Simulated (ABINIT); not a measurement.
# SbPd (P6_3/mmc) in ABINIT: notebook

One crystal, SbPd, is run at these levels: LDA; tasks: single point.

Program: ABINIT 10.8.3 (patched build). These are calculated values, not measurements. Logs are shortened: lines on timing, memory, paths and dates and some standing lists are left out, and cuts for length are marked. The log counts tension as positive stress, the text compression.

**1. The crystal as given**

Symmetry: P6_3/mmc, No. 194, hexagonal system. Conventional cell: a = 4.075 Å, b = 4.075 Å, c = 5.591 Å, α = 90.00°, β = 90.00°, γ = 120.00°. Around Sb (site symmetry -6m2) lie 6 Pd at 2.74 Å. Pd (site symmetry -3m) has 6 Sb at 2.74 Å and 2 Pd at 2.80 Å as nearest neighbours.

**2. Single point, LDA**

The input, run.abi:

```
# Pseudopotentials
pp_dirpath "./"
pseudos "Sb.hgh, Pd.hgh"

# Structure
acell 3*1.0 Angstrom
rprim
     4.0753000000     0.0000000000     0.0000000000
    -2.0376500000     3.5293133280     0.0000000000
     0.0000000000     0.0000000000     5.5910000000
ntypat 2
znucl 51 46
natom 4
typat 1 1 2 2
xcart
     3.8506004382     2.2231451991     7.9240940721
    -0.0000000004     4.4462903988     2.6413646907
     0.0000000000     0.0000000000     5.2827293814
     0.0000000000     0.0000000000     0.0000000000

# Plane-wave basis
ecut 32.0

# k points
kptopt 1
ngkpt 6 6 4
nshiftk 1
shiftk 0.0 0.0 0.0

# Exchange and correlation
ixc 7

# Bands and occupations
nband 19
occopt 3
tsmear 0.00183747

# SCF cycle
nstep 100
tolvrs 1.0e-10

# Output
iomode 3
prtwf 0
prtden 0
prteig 0
prtebands 0
```

Potentials or basis: HGH LDA.

Started as:

```sh
> abinit run.abi > log 2>&1
```

run.abo:

```text
.Version 10.8.3 of ABINIT
 Symmetries : space group P6_3/m m c (#194); Bravais hP (primitive hexag.)
================================================================================
 Values of the parameters that define the memory need of the present run
     intxc =       0    ionmov =       0      iscf =       7    lmnmax =       6
     lnmax =       6     mgfft =      54  mpssoang =       3    mqgrid =    3001
     natom =       4  nloc_mem =       1    nspden =       1   nspinor =       1
    nsppol =       1      nsym =      24    n1xccc =       0    ntypat =       2
    occopt =       3   xclevel =       1
       mpw =        4700          nfft =       86400          nkpt =          21
================================================================================
================================================================================

--------------------------------------------------------------------------------
------------- Echo of variables that govern the present computation ------------
--------------------------------------------------------------------------------
 -outvars: echo values of preprocessed input variables --------
            acell      1.8897261259E+00  1.8897261259E+00  1.8897261259E+00 Bohr
              amu      1.21753000E+02  1.06420000E+02
             ecut      3.20000000E+01 Hartree
              ixc           7
         kptrlatt        6    0    0      0    6    0      0    0    4
          kptrlen      4.22618351E+01
            natom           4
            nband          19
            ngfft          40      40      54
             nkpt          21
            nstep         100
             nsym          24
           ntypat           2
           occopt           3
           prtden           0
        prtebands           0
           prteig           0
            prtwf           0
            rprim      4.0753000000E+00  0.0000000000E+00  0.0000000000E+00
                      -2.0376500000E+00  3.5293133280E+00  0.0000000000E+00
                       0.0000000000E+00  0.0000000000E+00  5.5910000000E+00
          spgroup         194
           tolvrs      1.00000000E-10
           tsmear      1.83747000E-03 Hartree
            typat      1  1  2  2
           xangst      2.0376499993E+00  1.1764377748E+00  4.1932499981E+00
                      -7.0274520156E-10  2.3528755508E+00  1.3977499981E+00
                      -7.0274517412E-10 -1.2002109384E-09  2.7954999981E+00
                      -7.0274517412E-10 -1.2002109384E-09 -1.8919166679E-09
            xcart      3.8506004391E+00  2.2231451985E+00  7.9240940739E+00
                      -1.3279959673E-09  4.4462903994E+00  2.6413646889E+00
                      -1.3279959154E-09 -2.2680699668E-09  5.2827293814E+00
                      -1.3279959154E-09 -2.2680699668E-09 -3.5752043553E-09
             xred      6.6666666632E-01  3.3333333299E-01  7.4999999966E-01
                       3.3333333299E-01  6.6666666633E-01  2.4999999966E-01
                      -3.4247473376E-10 -3.4006925054E-10  4.9999999966E-01
                      -3.4247473376E-10 -3.4006925054E-10 -3.3838609692E-10
            znucl       51.00000   46.00000

================================================================================

 chkinp: Checking input parameters for consistency.

================================================================================
== DATASET  1 ==================================================================

--- !DatasetInfo
iteration_state: {dtset: 1, }
dimensions: {natom: 4, nkpt: 21, mband: 19, nsppol: 1, nspinor: 1, nspden: 1, mpw: 4700, }
cutoff_energies: {ecut:  32.0, pawecutdg:  -1.0, }
electrons: {nelect:   3.00000000E+01, charge:   0.00000000E+00, occopt:   3.00000000E+00, tsmear:   1.83747000E-03, }
meta: {optdriver: 0, ionmov: 0, optcell: 0, iscf: 7, paral_kgb: 0, }
...

 Exchange-correlation functional for the present dataset will be:
  LDA: Perdew-Wang 92 LSD fit to Ceperley-Alder data - ixc=7
  J.P.Perdew and Y.Wang, PRB 45, 13244 (1992)

 Real(R)+Recip(G) space primitive vectors, cartesian coordinates (Bohr,Bohr^-1):
 R(1)=  7.7012009  0.0000000  0.0000000  G(1)=  0.1298499  0.0749689  0.0000000
 R(2)= -3.8506004  6.6694356  0.0000000  G(2)=  0.0000000  0.1499377  0.0000000
 R(3)=  0.0000000  0.0000000 10.5654588  G(3)=  0.0000000  0.0000000  0.0946480
 Unit cell volume ucvol=  5.4267010E+02 bohr^3
 Angles (23,13,12)=  9.00000000E+01  9.00000000E+01  1.20000000E+02 degrees

 getcut: wavevector=  0.0000  0.0000  0.0000  ngfft=  40  40  54
         ecut(hartree)=     32.000   => boxcut(ratio)=   2.00708

--- Pseudopotential description ------------------------------------------------
- pspini: atom type   1  psp file is ./Sb.hgh
    3    1    2    0      2001   0.00000      pspcod,pspxc,lmax,lloc,mmax,r2well

 pspatm : COMMENT -
  the projectors are not normalized,
  so that the KB energies are not consistent with
[... 56 lines left out ...]
etotal    :  -6.92258842E+01
entropy   :   0.00000000E+00
fermie    :   1.25626662E-01
cartesian_stress_tensor: # hartree/bohr^3
- [  8.00059299E-05,   0.00000000E+00,   0.00000000E+00, ]
- [  0.00000000E+00,   8.00059302E-05,   0.00000000E+00, ]
- [  0.00000000E+00,   0.00000000E+00,   5.27924501E-05, ]
pressure_GPa:  -2.0870E+00
xred      :
- [  6.6667E-01,   3.3333E-01,   7.5000E-01, Sb]
- [  3.3333E-01,   6.6667E-01,   2.5000E-01, Sb]
- [ -3.4247E-10,  -3.4007E-10,   5.0000E-01, Pd]
- [ -3.4247E-10,  -3.4007E-10,  -3.3839E-10, Pd]
cartesian_forces: # hartree/bohr
- [  2.09783793E-28,   1.21118730E-28,  -0.00000000E+00, ]
- [ -2.09783793E-28,  -1.21118730E-28,  -0.00000000E+00, ]
- [ -0.00000000E+00,  -0.00000000E+00,  -0.00000000E+00, ]
- [ -0.00000000E+00,  -0.00000000E+00,  -0.00000000E+00, ]
force_length_stats: {min:   0.00000000E+00, max:   2.42237459E-28, mean:   1.21118730E-28, }
...

 Integrated electronic density in atomic spheres:
 ------------------------------------------------
 Atom  Sphere_radius  Integrated_density
    1        2.00000          1.50919713
    2        2.00000          1.50919713
    3        2.00000          7.45617446
    4        2.00000          7.45617446
================================================================================

 ----iterations are completed or convergence reached----

 Mean square residual over all n,k,spin=   91.741E-10; max=  17.774E-07
 reduced coordinates (array xred) for    4 atoms
       0.666666666324      0.333333332993      0.749999999662
       0.333333332991      0.666666666327      0.249999999662
      -0.000000000342     -0.000000000340      0.499999999662
      -0.000000000342     -0.000000000340     -0.000000000338
 rms dE/dt=  6.5956E-28; max dE/dt=  1.6156E-27; dE/dt below (all hartree)
    1      -0.000000000000      0.000000000000      0.000000000000
    2       0.000000000000      0.000000000000      0.000000000000
    3       0.000000000000      0.000000000000      0.000000000000
    4       0.000000000000      0.000000000000      0.000000000000

 cartesian coordinates (angstrom) at end:
    1      2.03764999929726     1.17643777479979     4.19324999810808
    2     -0.00000000070275     2.35287555079979     1.39774999810808
    3     -0.00000000070275    -0.00000000120021     2.79549999810808
    4     -0.00000000070275    -0.00000000120021    -0.00000000189192

 cartesian forces (hartree/bohr) at end:
    1      0.00000000000000     0.00000000000000    -0.00000000000000
    2     -0.00000000000000    -0.00000000000000    -0.00000000000000
    3     -0.00000000000000    -0.00000000000000    -0.00000000000000
    4     -0.00000000000000    -0.00000000000000    -0.00000000000000
 frms,max,avg= 9.8893029E-29 2.0978379E-28   0.000E+00  0.000E+00  0.000E+00 h/b

 cartesian forces (eV/Angstrom) at end:
    1      0.00000000000000     0.00000000000000    -0.00000000000000
    2     -0.00000000000000    -0.00000000000000    -0.00000000000000
    3     -0.00000000000000    -0.00000000000000    -0.00000000000000
    4     -0.00000000000000    -0.00000000000000    -0.00000000000000
 frms,max,avg= 5.0852840E-27 1.0787516E-26   0.000E+00  0.000E+00  0.000E+00 e/A
 length scales=  1.889726125908  1.889726125908  1.889726125908 bohr
              =  1.000000000000  1.000000000000  1.000000000000 angstroms
 Fermi (or HOMO) energy (hartree) =   0.12563   Average Vxc (hartree)=  -0.38698
 Eigenvalues (hartree) for nkpt=  21  k points:
 kpt#   1, nband= 19, wtk=  0.00694, kpt=  0.0000  0.0000  0.0000 (reduced coord)
  -0.32164   -0.19942   -0.10047   -0.06858   -0.06858   -0.05292   -0.02014   -0.02014
  -0.00114   -0.00114    0.03663    0.03663    0.12064    0.14866    0.14866    0.22492
   0.24530    0.24605    0.24605
      occupation numbers for kpt#   1
   2.00000    2.00000    2.00000    2.00000    2.00000    2.00000    2.00000    2.00000
   2.00000    2.00000    2.00000    2.00000    1.87550    0.00001    0.00001    0.00000
   0.00000    0.00000    0.00000
 prteigrs : prtvol=0 or 1, do not print more k-points.

--- !EnergyTerms
iteration_state     : {dtset: 1, }
comment             : Components of total free energy in Hartree
kinetic             :  5.50665547789675E+01
hartree             :  1.51360821207832E+01
xc                  : -1.26793038375120E+01
Ewald energy        : -6.49625548975433E+01
psp_core            :  7.98646905086395E+00
local_psp           : -3.77314155661835E+01
non_local_psp       : -3.20413127302258E+01
internal            : -6.92254810808500E+01
'-kT*entropy'       : -4.03108126186441E-04
total_energy        : -6.92258841889762E+01
total_energy_eV     : -1.88373227288578E+03
band_energy         : -1.02284215787971E+00
...

 Cartesian components of stress tensor (hartree/bohr^3)
  sigma(1 1)=  8.00059299E-05  sigma(3 2)=  0.00000000E+00
  sigma(2 2)=  8.00059302E-05  sigma(3 1)=  0.00000000E+00
  sigma(3 3)=  5.27924501E-05  sigma(2 1)=  0.00000000E+00

-Cartesian components of stress tensor (GPa)         [Pressure= -2.0870E+00 GPa]
- sigma(1 1)=  2.35385572E+00  sigma(3 2)=  0.00000000E+00
- sigma(2 2)=  2.35385573E+00  sigma(3 1)=  0.00000000E+00
- sigma(3 3)=  1.55320751E+00  sigma(2 1)=  0.00000000E+00

== END DATASET(S) ==============================================================
================================================================================

 -outvars: echo values of variables after computation  --------
            acell      1.8897261259E+00  1.8897261259E+00  1.8897261259E+00 Bohr
           etotal     -6.9225884189E+01
            fcart      2.0978379332E-28  1.2111872954E-28 -0.0000000000E+00
                      -2.0978379332E-28 -1.2111872954E-28 -0.0000000000E+00
                      -0.0000000000E+00 -0.0000000000E+00 -0.0000000000E+00
                      -0.0000000000E+00 -0.0000000000E+00 -0.0000000000E+00
            rprim      4.0753000000E+00  0.0000000000E+00  0.0000000000E+00
                      -2.0376500000E+00  3.5293133280E+00  0.0000000000E+00
                       0.0000000000E+00  0.0000000000E+00  5.5910000000E+00
           strten      8.0005929860E-05  8.0005930218E-05  5.2792450121E-05
                       0.0000000000E+00  0.0000000000E+00  0.0000000000E+00
           xangst      2.0376499993E+00  1.1764377748E+00  4.1932499981E+00
                      -7.0274520156E-10  2.3528755508E+00  1.3977499981E+00
                      -7.0274517412E-10 -1.2002109384E-09  2.7954999981E+00
                      -7.0274517412E-10 -1.2002109384E-09 -1.8919166679E-09
             xred      6.6666666632E-01  3.3333333299E-01  7.4999999966E-01
                       3.3333333299E-01  6.6666666633E-01  2.4999999966E-01
                      -3.4247473376E-10 -3.4006925054E-10  4.9999999966E-01
                      -3.4247473376E-10 -3.4006925054E-10 -3.3838609692E-10
 Calculation completed.
```

Wall time 66 s (1 thread of Arm Neoverse V1, shared host); peak memory 0.09 GiB.

Results:

| Quantity | Value |
| --- | --- |
| Free energy | -1883.7323 eV |
| Band gap on the k mesh | none (metal or under the smearing width) |
| Valence electrons inside the program's atomic spheres | Sb 1.51; Pd 7.46 |

Levels at points of the mesh, in eV from the Fermi level:
```csv
k point,band 11,band 12,band 13,band 14,band 15,band 16,band 17,band 18,band 19
"(0.00, 0.00, 0.00)",-2.42,-2.42,-0.14,0.63,0.63,2.70,3.26,3.28,3.28
"(0.50, 0.00, 0.00)",-2.83,-2.58,-2.42,-2.35,-2.25,-0.72,1.62,4.09,4.57
"(0.00, 0.00, 0.50)",-3.39,-3.39,-0.50,-0.50,2.40,2.40,2.40,2.40,5.58
"(0.50, 0.00, 0.50)",-3.08,-3.08,-2.75,-2.75,0.51,0.51,1.91,1.91,4.64
```

Caveat: the cutoff is too short for stress, so the log's stress isn't used; HGH potentials are hard and often keep d shells in the core, so these values are rough. The run has no spin-orbit coupling, so splittings on Sb are missing.

**3. Single point, LDA**

The input, run.abi:

```
pp_dirpath "./"
pseudos "Sb.upf, Pd.upf"

acell 7.7012008757 7.7012008756 10.5654587628
rprim
     1.0000000000     0.0000000000     0.0000000000
    -0.5000000000     0.8660254038     0.0000000000
     0.0000000000     0.0000000000     1.0000000000
ntypat 2
znucl 51 46
natom 4
typat 1 1 2 2
xred
     0.6666666667     0.3333333333     0.7500000000
     0.3333333333     0.6666666667     0.2500000000
     0.0000000000     0.0000000000     0.5000000000
     0.0000000000     0.0000000000     0.0000000000

ecut 40.0

kptopt 1
ngkpt 6 6 4
nshiftk 1
shiftk 0.0 0.0 0.0

ixc 7

nband 40
occopt 3
tsmear 0.05 eV

nstep 100
tolvrs 1.0e-10

iomode 3
prtwf 0
prteig 0
prtebands 0
prtden 1
prtvha 1
prtvclmb 1
prtpot 1
prtelf 1
```

Potentials or basis: PseudoDojo NC SR LDA v0.4.1 standard.

Started as:

```sh
> abinit run.abi > log 2>&1
```

Run time: 4 min. Hardware: 1 thread of Arm Neoverse V1, shared host; peak memory 0.16 GiB.

Results (log left out):

```
Free energy                                           : -12285.0718 eV
Pressure                                              : -2.7 GPa
Band gap on the k mesh                                : none (metal or under the smearing width)
Valence electrons inside the program's atomic spheres : Sb 11.20; Pd 15.30
```

Levels at points of the mesh, in eV from the Fermi level:
```csv
k point,band 30,band 31,band 32,band 33,band 34,band 35,band 36,band 37
"(0.00, 0.00, 0.00)",-2.33,-0.05,0.60,0.60,2.66,3.19,3.22,3.22
"(0.50, 0.00, 0.00)",-2.48,-2.30,-2.27,-2.26,-0.71,1.61,4.03,4.51
"(0.00, 0.00, 0.50)",-3.28,-0.53,-0.53,2.34,2.34,2.34,2.34,5.48
"(0.50, 0.00, 0.50)",-2.99,-2.67,-2.67,0.51,0.51,1.87,1.87,4.55
```

Spin-orbit coupling is left out, which matters for the levels of Sb.
